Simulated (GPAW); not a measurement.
Here is a GPAW 26.7.0 calculation.

The input run.py:

```python
from ase import Atoms
from ase.calculators.mixing import SumCalculator
from ase.filters import FrechetCellFilter
from ase.io import write
from ase.optimize import BFGS
from dftd3.ase import DFTD3
from gpaw import GPAW, PW, setup_paths

setup_paths.insert(0, '.')

atoms = Atoms(['Ru', 'Ru'],
              cell=[[2.7058, 0.0, 0.0],
                    [-1.3529, 2.3432915376, 0.0],
                    [0.0, 0.0, 4.2819]],
              scaled_positions=[[0.6666666667, 0.3333333333, 0.75],
                                [0.3333333333, 0.6666666667, 0.25]],
              pbc=True)

calc = GPAW(mode=PW(600),
            xc='PBEsol',
            kpts={'size': (8, 8, 5), 'gamma': True},
            occupations={'name': 'fermi-dirac', 'width': 0.05},
            nbands=29,
            convergence={'density': 1e-05, 'forces': 0.0001},
            maxiter=150,
            txt='gpaw.txt')
atoms.calc = SumCalculator([calc, DFTD3(damping='d3bj', params_tweaks=dict(method='pbesol', atm=True))])
opt = BFGS(FrechetCellFilter(atoms), trajectory='relax.traj', logfile='-')
done = opt.run(fmax=0.02, steps=60)
calc.write('gs.gpw')
write('result.traj', atoms)
print('Converged:', done)
print('Cell:', atoms.cell.cellpar().round(4))
print('Volume:', round(atoms.get_volume(), 4))
print(atoms.get_scaled_positions().round(5))
```

Potentials or basis: PAW data sets generated in the run's folder for this functional, pw.

Launch:

```bash
$ gpaw-setup -f PBEsol Ru
$ OMP_NUM_THREADS=1 python run.py
```

(1) What does it give for the band gap on the k mesh?

(2) Predict the relaxed cell.

Results:

(1) none (metal or under the smearing width).

(2) a = 2.672 Å, b = 2.672 Å, c = 4.224 Å, α = 90.00°, β = 90.00°, γ = 120.00°.

Caveat: the real-space grid changes only in steps as the cell moves.

Timing: the GPAW run behind this (2 atoms in its input) took 35 s of wall time on one thread of Intel Xeon 6975P-C (Granite Rapids). The host was shared, so the time is rough.
